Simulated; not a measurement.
SnS, 2 atoms in the cell. The structure is cubic, space group F-43m (No. 216). The conventional cell has a = 6.530 Å, b = 6.530 Å, c = 6.530 Å, α = 90.00°, β = 90.00°, γ = 90.00°. Sn (site symmetry -43m) is surrounded by 4 S at 2.83 Å. S (site symmetry -43m) has 4 Sn at 2.83 Å as nearest neighbours. Measurements of this composition are mostly on another form, of space group No. 62.

```yaml
Program: an electronic-structure code
Task: Born charges and dielectric tensor
Functional: PBEsol
Potentials_or_basis: built-in PAW
Cutoff: "420 eV (not typed: the program's choice for these potentials)"
k_mesh: 7 × 7 × 7
Occupations: fixed
Spin: no spin polarisation
```

Potentials or basis: built-in PAW.

Run with:

```bash
$ dft run input.yaml --threads 2 --pin off --max-ram 5632MiB --backend cpu --events-out ev --progress --plain --runs-dir out
```

Hardware: 2 threads of Arm Neoverse V1 (shared host).

Estimate the wall time of this run.

Wall time 28 s on 2 threads of Arm Neoverse V1 (shared host), peak memory 0.53 GiB. Counts: scf iterations 11, plane waves 1363, k points 64, bands 14.
